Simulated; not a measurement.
Crystal: ZrPRu.

```
Ru Zr P
1.0
     6.45438    0.00000    0.00000
    -3.22719    5.58966    0.00000
     0.00000    0.00000    3.80105
Ru Zr P
3 3 3
Direct
  0.00000 0.24439 0.50000
  0.24439 0.00000 0.50000
  0.75561 0.75561 0.50000
  0.00000 0.58407 0.00000
  0.58407 0.00000 0.00000
  0.41593 0.41593 0.00000
  0.00000 0.00000 0.00000
  0.33333 0.66667 0.50000
  0.66667 0.33333 0.50000
```

The cell is a database's computed one.

| Quantity | Value |
| --- | --- |
| Program | unnamed code |
| Task | relaxation of cell and atoms |
| Functional | PBEsol |
| Potentials or basis | built-in PAW |
| Cutoff | 420 eV (not typed: the program's choice for these potentials) |
| k mesh | 5 × 5 × 7 |
| Occupations | fermi-dirac, width 0.05 eV |
| Spin | no spin polarisation |
| Hubbard terms | Ru d U = 4 eV, Zr d U = 4 eV |

At the start: volume 15.24 Å³/atom.

Problem. Where does the relaxation end?

Solution. It ends after 5 steps and the volume is 15.16 Å³/atom (-0.5 %); space group P-62m (No. 189, to 0.05 Å).

The path:
```csv
step,energy change (eV),largest force (eV/Å),volume (Å³)
1,0.0000,0.4381,137.13
2,-0.0238,0.1457,135.76
3,-0.0316,0.0163,136.46
4,-0.0317,0.0093,136.46
5,-0.0315,0.0094,136.46
```

Final structure:
```xyz
9
Lattice="6.4097 0.0000 0.0000 -3.2049 5.5510 0.0000 0.0000 0.0000 3.8354" Properties=species:S:1:pos:R:3 pbc="T T T"
Ru   -0.7953    1.3775    1.9177
Ru    1.5906    0.0000    1.9177
Ru    2.4096    4.1735    1.9177
Zr   -1.8618    3.2248    0.0000
Zr    3.7237    0.0000    0.0000
Zr    1.3430    2.3262    0.0000
P     0.0000    0.0000    0.0000
P     0.0000    3.7006    1.9177
P     3.2049    1.8503    1.9177
```

Caveat: the plane-wave basis is chosen anew once the cell has moved, so the energies of steps on either side of that aren't comparable; U without spin polarisation on a metal has little footing; the PAW data sets come from PBE, with cores solved anew for the run's functional, which leaves a small shift of forces and pressure; the U is typed as a test and isn't derived for this compound.

The PBEsol+U cell relaxation behind this (9 atoms in its input) took 24 s (wall time) on 4 threads of Arm Neoverse V2, with a peak memory of 0.66 GiB. The command was `dft run input.yaml --threads 4 --pin off --max-ram 11264MiB --backend cpu --events-out ev --progress --plain --runs-dir out`. The host was shared, and the program was a development build.
